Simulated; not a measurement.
Be4Si2H2O9: gradients before and after relaxing the atoms

Start: a COD entry, taken as it stands.

Space group Cmc2_1 (No. 36); a = 8.7135, b = 15.2680, c = 4.5683 Å.

```csv
site,Wyckoff,site symmetry,x,y,z
Be1,8b,1,0.8274,0.0525,0.8438
Be5,8b,1,0.6736,0.2202,0.8491
Si,8b,1,0.6749,0.1141,0.3460
H13,4a,m..,0.5000,0.7006,0.5797
H15,4a,m..,0.5000,0.3675,0.5470
O17,8b,1,0.7101,0.1243,0.0000
O21,8b,1,0.7905,0.0430,0.4935
O25,8b,1,0.7062,0.2091,0.4988
O29,4a,m..,0.5000,0.0847,0.4084
O31,4a,m..,0.5000,0.2553,0.9123
O33,4a,m..,0.5000,0.5876,0.9022
```

One atom of each set is listed; the run and its k-mesh use a cell of 34 atoms with edges of 8.79, 8.79, 4.57 Å.

Method: Kohn–Sham DFT, PBE, plane waves and PAW, scalar-relativistic, 420 eV cutoff, Γ-centred 3×3×5 k-points, Fermi–Dirac smearing 0.02 eV.

The largest force at the start is 1.7 eV/Å. Relaxing the ions at fixed cell moves them by 0.063 Å at most (atom 14, H) and 0.034 Å rms.

```tsv
site	moved (Å)	first shell before	first shell after	V_zz before (10²¹ V/m²)	η before
Be1	0.018	4 O at 1.62–1.66 Å	4 O at 1.62–1.66 Å	-0.20	0.57
Si	0.012	4 O at 1.61–1.63 Å	4 O at 1.63–1.64 Å	0.58	0.55
H13	0.063	1 O at 1.02 Å	1 O at 0.98 Å	2.85	0.10
H15	0.056	1 O at 0.95 Å	1 O at 0.98 Å	4.70	0.07
O17	0.022	1 Si at 1.62 Å, 2 Be at 1.65–1.66 Å	1 Si at 1.64 Å, 2 Be at 1.65–1.66 Å	-6.22	0.65
O21	0.029	1 Si at 1.63 Å, 2 Be at 1.64 Å	2 Be at 1.64–1.65 Å, 1 Si at 1.64 Å	-6.16	0.75
O25	0.016	1 Si at 1.63 Å, 2 Be at 1.63–1.65 Å	2 Be at 1.63–1.65 Å, 1 Si at 1.64 Å	-6.03	0.69
O29	0.051	2 Si at 1.61 Å, angle 142°	2 Si at 1.63 Å, angle 139°	8.72	0.20
O31	0.046	1 H at 1.02 Å, 2 Be at 1.63 Å	1 H at 0.98 Å, 2 Be at 1.64 Å	12.29	0.57
O33	0.059	1 H at 0.95 Å, 2 Be at 1.62 Å	1 H at 0.98 Å, 2 Be at 1.62 Å	11.43	0.60
```

Problem. How do the gradients change?

Solution. 

| site | V_zz after | η after | change of V_zz |
| --- | --- | --- | --- |
| Be1 | -0.20 | 0.52 | 0.00 |
| Si | 0.45 | 0.45 | -0.13 |
| H13 | 3.87 | 0.08 | +1.02 |
| H15 | 3.96 | 0.08 | -0.74 |
| O17 | -6.46 | 0.69 | -0.24 |
| O21 | -6.27 | 0.80 | -0.11 |
| O25 | -6.13 | 0.75 | -0.10 |
| O29 | 8.82 | 0.25 | +0.10 |
| O31 | 11.36 | 0.59 | -0.93 |
| O33 | 11.66 | 0.57 | +0.23 |

The largest change of V_zz is on H13, from 2.85 to 3.87. In per cent, |V_zz| changes by -21 on Si, -16 to +36 on H, -8 to +4 on O (all sites that start above 0.5). The table leaves out 1 of the 11 sites, with |V_zz| up to 0.16; their tensors move by 0.02 at most along any direction. The statements above cover all sites.

Before: At this cell the principal stresses reach 5 GPa in size with PBE, which can matter for small gradients.

Run times: of two timed runs behind this (inputs of 34 atoms), the shorter took 47 s of wall time and the longer 2.6 min, on one thread of Intel Xeon Platinum 8488C (Sapphire Rapids). Launch command: `dft run input.yaml --threads 1 --pin off --max-ram 3072MiB --backend cpu --events-out ev --progress --plain --runs-dir out`. The hosts were shared, so the times are rough. The program was a development build.
